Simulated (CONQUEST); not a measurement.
# PtS (P4_2/mmc) in CONQUEST: reference runs

Reference runs on PtS: the cell as given and a disturbed copy.

Program: CONQUEST 1.3. These are calculated values, not measurements. Logs are shortened: lines on timing, memory, paths and dates and some standing lists are left out, and cuts for length are marked.

## 1. The crystal as given

Symmetry: P4_2/mmc, No. 131, tetragonal system. Conventional cell: a = 3.494 Å, b = 3.494 Å, c = 6.116 Å, α = 90.00°, β = 90.00°, γ = 90.00°. Around Pt (site symmetry mmm) lie 4 S at 2.32 Å. S (site symmetry -4m2) has 4 Pt at 2.32 Å as nearest neighbours.

The cell comes from a database or a generator and needn't be the stable form of this composition.

## 2. Single point, PBEsol

The input, Conquest_input:

```
IO.Title PtS
IO.Coordinates coords.dat
IO.FractionalAtomicCoords T
IO.Iprint 2
IO.Iprint_init 1
General.NumberOfSpecies 2
General.PseudopotentialType hamann
AtomMove.TypeOfRun static
AtomMove.FullStress T
Grid.GridCutoff 120
DM.SolutionMethod diagon
Diag.MPMesh T
Diag.GammaCentred T
Diag.MPMeshX 8
Diag.MPMeshY 8
Diag.MPMeshZ 5
Diag.kT 0.00183747
minE.SCTolerance 1e-6
SC.MaxIters 100
IO.AtomChargeOutput T
IO.DumpChargeDensity T
IO.DumpESPot T
%block ChemicalSpeciesLabel
1 195.080 Pt
2 32.070 S
%endblock
```

The input, coords.dat:

```
    6.6035756227     0.0000000000     0.0000000000
    0.0000000000     6.6035756227     0.0000000000
    0.0000000000     0.0000000000    11.5581203498
4
  0.5000000000   0.0000000000   0.0000000000 1 T T T
  0.0000000000   0.5000000000   0.5000000000 1 T T T
  0.0000000000   0.0000000000   0.7500000000 2 T T T
  0.0000000000   0.0000000000   0.2500000000 2 T T T
```

Potentials or basis: PseudoDojo NC PBEsol, DZP, grid cutoff 120 Ha.

On the command line:

```sh
$ OMP_NUM_THREADS=1 Conquest
```

The log of the run:

```text
Simulation cell dimensions:     6.6036 a0 x     6.6036 a0 x    11.5581 a0

      Atomic coordinates (a0)
         Atom         X         Y         Z  Species
            1    3.3018    0.0000    0.0000        1
            2    0.0000    3.3018    5.7791        1
            3    0.0000    0.0000    8.6686        2
            4    0.0000    0.0000    2.8895        2

         Monkhorst-Pack mesh:   8 x   8 x   5 gamma-centred
        This calculation includes non-local pseudopotentials,
         with a maximum core radius of      7.20632768

    Job title: PtS
    Job to be run: static calculation

[... 5 lines left out ...]
      Using Fermi-Dirac smearing

    Integration grid size:     36 x   36 x   60

    Integration grid spacing:  0.183 a0 x 0.183 a0 x 0.193 a0

    Number of species:  2
    --------------------------------------------------------
    |   #  mass (au)  Charge (e)  SF Rad (a0)  NSF  Label  |
    --------------------------------------------------------
    |   1    195.080      18.000        7.513   19  Pt     |
    |   2     32.070       6.000        6.357   13  S      |
    --------------------------------------------------------
          SCF tolerance:                 0.00000100
          SCF iterations:               100

    LibXC version:  6. 2. 2
    Using the GGA functional Perdew, Burke & Ernzerhof SOL
    Using the GGA functional Perdew, Burke & Ernzerhof SOL

           radial cut-off to be used is taken to be max PAO cut-off radius for this species:    7.206328

           greatest ang. mom. for making density from PAOs:  2

           radial cut-off to be used is taken to be max PAO cut-off radius for this species:    6.083497

           greatest ang. mom. for making density from PAOs:  2
    Minimum blocs/proc is     1215. Maximum blocs/proc is     1215
    set_atom_dens: In set_atomic_density, electrons :      48.000000000000
 matrix_size & matrix_size_padH =           64          64

    Screened ion int: energy:    -219.222196486217 Ha

    new_SC_potl: Starting.  Tolerance:  0.10000E-05

    PulayMixSC: Starting Pulay mixing, A_up =  0.500 A_dn =  0.500
    PulayMixSC: Spin non-polarised calculation.
          Harris-Foulkes Energy            :      -283.207530037136735 Ha
          GroundState Energy (E-(1/2)TS)   :      -283.207531202853147 Ha
          Free Energy (E-TS)               :      -283.207532368569503 Ha
          DFT Total Energy                 :      -283.082018627873254 Ha
          Total number of electrons        :        47.999999999999133
    PulayMixSC: Pulay iteration     1 residual:              0.42882E-02
          Harris-Foulkes Energy            :      -283.174995971407213 Ha
          GroundState Energy (E-(1/2)TS)   :      -283.174999489026959 Ha
          Free Energy (E-TS)               :      -283.175003006646705 Ha
          DFT Total Energy                 :      -283.123403496582114 Ha
          Total number of electrons        :        48.000023807613331
    PulayMixSC: Pulay iteration     2 residual:              0.19668E-02
          Harris-Foulkes Energy            :      -283.160671487331342 Ha
          GroundState Energy (E-(1/2)TS)   :      -283.160679359240362 Ha
          Free Energy (E-TS)               :      -283.160687231149439 Ha
          DFT Total Energy                 :      -283.152923922233128 Ha
          Total number of electrons        :        48.000031790119380
    PulayMixSC: Pulay iteration     3 residual:              0.11141E-02
          Harris-Foulkes Energy            :      -283.157929190247160 Ha
          GroundState Energy (E-(1/2)TS)   :      -283.157953414742281 Ha
          Free Energy (E-TS)               :      -283.157977639237401 Ha
          DFT Total Energy                 :      -283.157895378907199 Ha
          Total number of electrons        :        48.000042358318900
    PulayMixSC: Pulay iteration     4 residual:              0.75987E-04
          Harris-Foulkes Energy            :      -283.157913769823381 Ha
          GroundState Energy (E-(1/2)TS)   :      -283.157936406934937 Ha
          Free Energy (E-TS)               :      -283.157959044046493 Ha
          DFT Total Energy                 :      -283.157912761138618 Ha
          Total number of electrons        :        48.000043179229017
    PulayMixSC: Pulay iteration     5 residual:              0.19527E-04
          Harris-Foulkes Energy            :      -283.157914481900661 Ha
          GroundState Energy (E-(1/2)TS)   :      -283.157936574307826 Ha
          Free Energy (E-TS)               :      -283.157958666714990 Ha
          DFT Total Energy                 :      -283.157914460060226 Ha
          Total number of electrons        :        48.000043046789912
    PulayMixSC: Pulay iteration     6 residual:              0.21035E-05
          Harris-Foulkes Energy            :      -283.157914436391195 Ha
          GroundState Energy (E-(1/2)TS)   :      -283.157936456111713 Ha
          Free Energy (E-TS)               :      -283.157958475832288 Ha
          DFT Total Energy                 :      -283.157914436176839 Ha
          Total number of electrons        :        48.000044138355385
    PulayMixSC: Pulay iteration     7 residual:              0.33071E-06
    PulayMixSC: Reached SCF tolerance of  0.33071E-06 after      7 iterations
      | Number of electrons      =        48.000044
      |* band energy as 2Tr[K.H] =       -52.408492035228171 Ha
      |  screened ion-ion energy =      -219.222196486216632 Ha
      |  Ha correction           =         1.919947328939885 Ha
      |  XC correction           =       -13.447171878789151 Ha
      | GS Energy as E-(1/2)TS   =      -283.157936456111713 Ha
      | Free Energy as E-TS      =      -283.157958475832288 Ha
      |* Harris-Foulkes energy   =      -283.157914436391195 Ha
      |* DFT total energy        =      -283.157914436176839 Ha
      |  estimated accuracy      =        -0.000000000214357 Ha

    force: Forces on atoms (Ha/a0)
    force:  Atom   X              Y              Z
    force:     1  -0.0000000000   0.0000000000   0.0000000000
    force:     2  -0.0000000000   0.0000000000  -0.0000000000
    force:     3  -0.0000000000  -0.0000000000   0.0000000000
    force:     4  -0.0000000000  -0.0000000000  -0.0000000000

    force: Maximum force :        0.00000000(Ha/a0) on atom         2 in z direction
    force: Force Residual:        0.00000000 Ha/a0
    force: Total stress:         -0.02814714     0.00000000     0.00000000 GPa
                             0.00000000    -0.02814714    -0.00000000
                             0.00000000    -0.00000000    -1.20528864
    force: Average pressure:      0.42052764 GPa

    force: Finished force
    get_E_and_F: Change in energy during last step of electronic optimisation:  0.45509E-07

    BIBLIOGRAPHY: Please consider citing the following references in the conquest.bib file

    CONQUEST:         Bowler2002pt, Miyazaki2004, Nakata2020
    Basis:            Bowler2019
    DM:               Bowler:2006xr
    Pseudopotentials: Hamann2013, Bowler2019
    XC references from LibXC:
```

It took 47 s on 1 thread of Intel Xeon 6975P-C (Granite Rapids), shared host; peak memory 0.61 GiB.

What came out:

```
Free energy            : -7705.1206 eV
Pressure               : 0.4 GPa
Band gap on the k mesh : 0.15 eV, direct
Mulliken charges       : Pt +0.40; S -0.40 e
```

Caveat: Mulliken charges move with the basis; spin-orbit coupling is left out, which moves the levels of the heavy elements; an odd mesh through Γ misses points on the zone boundary, where band edges often lie; the basis of atomic orbitals isn't converged, which shifts pressures, moduli and gaps.

## 3. Single point, PBEsol (atoms moved at random, drawn with an rms of 0.05 Å)

Conquest_input: that of step 2 with these lines changed.

```diff
@@ -20,4 +20,2 @@
 IO.AtomChargeOutput T
-IO.DumpChargeDensity T
-IO.DumpESPot T
 %block ChemicalSpeciesLabel
```

The input, coords.dat:

```
    6.6035756227     0.0000000000     0.0000000000
    0.0000000000     6.6035756227     0.0000000000
    0.0000000000     0.0000000000    11.5581203498
4
  0.5149370000   0.0321400000   0.9965140000 1 T T T
  0.0081800000   0.4943370000   0.4994220000 1 T T T
  0.9837320000   0.0011620000   0.7474450000 2 T T T
  0.9955780000   0.9811160000   0.2478500000 2 T T T
```

Potentials or basis: PseudoDojo NC PBEsol, DZP, grid cutoff 120 Ha.

On the command line:

```sh
$ OMP_NUM_THREADS=1 Conquest
```

The log of the run:

```text
Simulation cell dimensions:     6.6036 a0 x     6.6036 a0 x    11.5581 a0

      Atomic coordinates (a0)
         Atom         X         Y         Z  Species
            1    3.4004    0.2122   11.5178        1
            2    0.0540    3.2644    5.7724        1
            3    6.4961    0.0077    8.6391        2
            4    6.5744    6.4789    2.8647        2

         Monkhorst-Pack mesh:   8 x   8 x   5 gamma-centred
        This calculation includes non-local pseudopotentials,
         with a maximum core radius of      7.20632768

    Job title: PtS
    Job to be run: static calculation

[... 5 lines left out ...]
      Using Fermi-Dirac smearing

    Integration grid size:     36 x   36 x   60

    Integration grid spacing:  0.183 a0 x 0.183 a0 x 0.193 a0

    Number of species:  2
    --------------------------------------------------------
    |   #  mass (au)  Charge (e)  SF Rad (a0)  NSF  Label  |
    --------------------------------------------------------
    |   1    195.080      18.000        7.513   19  Pt     |
    |   2     32.070       6.000        6.357   13  S      |
    --------------------------------------------------------
          SCF tolerance:                 0.00000100
          SCF iterations:               100

    LibXC version:  6. 2. 2
    Using the GGA functional Perdew, Burke & Ernzerhof SOL
    Using the GGA functional Perdew, Burke & Ernzerhof SOL

[... 33 lines left out ...]
          Total number of electrons        :        48.000024257321407
[... 22 lines left out ...]
          DFT Total Energy                 :      -283.150484882263754 Ha
          Total number of electrons        :        48.000034127224360
    PulayMixSC: Pulay iteration     7 residual:              0.22076E-04
          Harris-Foulkes Energy            :      -283.150498102062215 Ha
          GroundState Energy (E-(1/2)TS)   :      -283.150519751765046 Ha
          Free Energy (E-TS)               :      -283.150541401467933 Ha
          DFT Total Energy                 :      -283.150497944519202 Ha
          Total number of electrons        :        48.000034826497874
    PulayMixSC: Pulay iteration     8 residual:              0.33847E-05
          Harris-Foulkes Energy            :      -283.150498335295822 Ha
          GroundState Energy (E-(1/2)TS)   :      -283.150519909895706 Ha
          Free Energy (E-TS)               :      -283.150541484495591 Ha
          DFT Total Energy                 :      -283.150498330638243 Ha
          Total number of electrons        :        48.000034176283634
    PulayMixSC: Pulay iteration     9 residual:              0.57069E-06
    PulayMixSC: Reached SCF tolerance of  0.57069E-06 after      9 iterations
      | Number of electrons      =        48.000034
      |* band energy as 2Tr[K.H] =       -52.396259126899530 Ha
      |  screened ion-ion energy =      -219.216318193692985 Ha
      |  Ha correction           =         1.909111826664281 Ha
      |  XC correction           =       -13.447040314494362 Ha
      | GS Energy as E-(1/2)TS   =      -283.150519909895706 Ha
      | Free Energy as E-TS      =      -283.150541484495591 Ha
      |* Harris-Foulkes energy   =      -283.150498335295822 Ha
      |* DFT total energy        =      -283.150498330638243 Ha
      |  estimated accuracy      =        -0.000000004657579 Ha

    force: Forces on atoms (Ha/a0)
    force:  Atom   X              Y              Z
    force:     1  -0.0386826985  -0.0175606765   0.0059808014
    force:     2  -0.0126708292  -0.0119283955  -0.0033832986
    force:     3   0.0305253846   0.0062347956  -0.0018871263
    force:     4   0.0204889228   0.0225426032  -0.0004218490

    force: Maximum force :        0.03868270(Ha/a0) on atom         1 in x direction
    force: Force Residual:        0.03184791 Ha/a0
    force: Total stress:         -0.11017067     0.50763676     1.54880981 GPa
                             0.50763676     0.13037166     2.33417439
                             1.54880981     2.33417439    -2.19711964
    force: Average pressure:      0.72563955 GPa

    force: Finished force
    get_E_and_F: Change in energy during last step of electronic optimisation: -0.23323E-06

    BIBLIOGRAPHY: Please consider citing the following references in the conquest.bib file

    CONQUEST:         Bowler2002pt, Miyazaki2004, Nakata2020
    Basis:            Bowler2019
    DM:               Bowler:2006xr
    Pseudopotentials: Hamann2013, Bowler2019
    XC references from LibXC:
```

Wall time 56 s (1 thread of Intel Xeon 6975P-C (Granite Rapids), shared host); peak memory 0.61 GiB.

Results:

* Free energy: -7704.9188 eV
* Pressure: 0.7 GPa
* Largest force: 2.206 eV/Å
* Band gap on the k mesh: 0.14 eV, direct
* Mulliken charges: Pt +0.40; S -0.41, -0.38 e

Forces in eV/Å, atoms in the order of the input:
```
Pt  -1.989 -0.903  0.308
Pt  -0.652 -0.613 -0.174
S    1.570  0.321 -0.097
S    1.054  1.159 -0.022
```

Levels at points of the mesh, in eV from the valence-band top:
```csv
k point,band 22,band 23,band 24,band 25,band 26,band 27
"(0.00, 0.00, 0.00)",-1.94,-1.83,-1.38,3.06,3.13,3.68
"(0.00, 0.50, 0.00)",-1.03,-0.51,-0.28,1.31,2.06,2.93
"(0.50, 0.00, 0.00)",-0.93,-0.51,-0.40,1.29,2.18,2.91
"(0.50, 0.50, 0.00)",-1.90,-0.06,0.00,0.14,1.35,3.95
```

Caveat: Mulliken charges move with the basis; spin-orbit coupling is left out, which moves the levels of the heavy elements; an odd mesh through Γ misses points on the zone boundary, where band edges often lie; the basis of atomic orbitals isn't converged, which shifts pressures, moduli and gaps.
